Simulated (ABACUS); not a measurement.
**BW under changes of volume**

One of the cells (10.376 Å³/atom); the others are scaled copies at fixed shape and fractional positions:

```
W B
1.0
     1.58091   -4.24112    0.00000
     1.58091    4.24112    0.00000
     0.00000    0.00000    3.09513
W B
2 2
Direct
  0.14461 0.85539 0.25000
  0.85539 0.14461 0.75000
  0.43898 0.56102 0.25000
  0.56102 0.43898 0.75000
```

The cell comes from a database or a generator and needn't be the stable form of this composition.

```yaml
Program: ABACUS 3.10.1
Functional: PBE
Potentials_or_basis: PseudoDojo NC SR 0.4.1 PBE standard
Cutoff: 1034 eV
Density_cutoff: 4136 eV
Basis: plane waves
k_mesh: 9 × 9 × 9
Occupations: fermi-dirac, width 0.05 eV
Spin: no spin polarisation
```

| volume (Å³/atom) | energy over the lowest point (meV/atom) | pressure (GPa) | largest force (eV/Å) |
| --- | --- | --- | --- |
| 9.754 | 62.73 | 29.1 | 0.227 |
| 9.961 | 30.99 | 19.9 | 0.160 |
| 10.169 | 10.68 | 11.5 | 0.097 |
| 10.376 | 0.68 | 3.9 | 0.037 |
| 10.584 | 0.00 | -2.9 | 0.018 |
| 10.791 | 7.73 | -9.0 | 0.070 |
| 10.999 | ? | ? | ? |

Problem. What does the run at 10.999 Å³/atom give?

Solution. Energy over the lowest point 23.04 meV/atom; pressure -14.6 GPa; largest force 0.119 eV/Å.

Worked out: A Birch-Murnaghan fit of order 3 (a polynomial in V^(-2/3)) to the other rows has its minimum at 10.50 Å³/atom with B0 = V·E''(V) = 343 GPa and B' = 4.2 at fixed shape and positions, which overstates the stiffness. It gives 23.08 meV/atom at 10.999 Å³/atom, against the run's 23.04, and -dE/dV = -14.6 GPa, against -14.6.

Energies are extrapolated to zero smearing.

Caveats: there are fewer bands than atomic start orbitals, so a level may be missed at k points of high symmetry.

Cost: 7 timed runs behind this (PBE equation of state; inputs of 4 atoms) took 45 to 63 s of wall time each (median 48 s), on 4 MPI ranks of Intel Xeon Platinum 8259CL (Skylake/Cascade Lake). Launch command: `OMP_NUM_THREADS=1 mpirun -np 4 abacus > log`. The hosts were shared, so the times are rough.
